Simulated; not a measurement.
Input and command of a plane-wave DFT calculation:

```yaml
crystal:
  lattice:
    - [3.0556140972, -3.0556140972, 0.0]
    - [3.0556140972, 0.0, -3.0556140972]
    - [6.3999033291, 6.3999033291, 6.3999033291]
  atoms:
    - { symbol: Ga, position: [1.0, 0.0, 0.7559894443] }
    - { symbol: Ga, position: [0.3333333333, 0.3333333333, 0.4376915014] }
    - { symbol: Ga, position: [0.6666666667, 0.6666666667, 0.1193935584] }
    - { symbol: Sb, position: [0.6666666667, 0.6666666667, 0.8355639301] }
    - { symbol: Sb, position: [1.0, 0.0, 0.5172659871] }
    - { symbol: Sb, position: [0.3333333333, 0.3333333333, 0.1989680441] }
basis:
  ecutwfc: 420
kpoints:
  mp_grid: { grid: [16, 16, 6] }
hamiltonian:
  xc: pbesol
scf:
  occupations: { method: gaussian, width: 0.15 }
output:
  forces: true
  stress: true
  eigenvalues: true
```

```bash
dft run input.yaml --threads 2 --pin off --max-ram 5120MiB --backend cpu --events-out ev --progress --plain --runs-dir out
```

Processor: Oxide Virtual Turin-like Processor (Zen 5), 2 threads, on a host shared with other jobs.

Task: Estimate time, memory and problem size.

Result: About 59 s on 2 threads of Oxide Virtual Turin-like Processor (Zen 5), with other jobs on the host, peak memory 1.2 GiB. It solves 51 bands at 162 k points (the mesh reduced by the symmetry that the task leaves, which can be less than the crystal's) with about 3511 plane waves, in 11 SCF iterations.
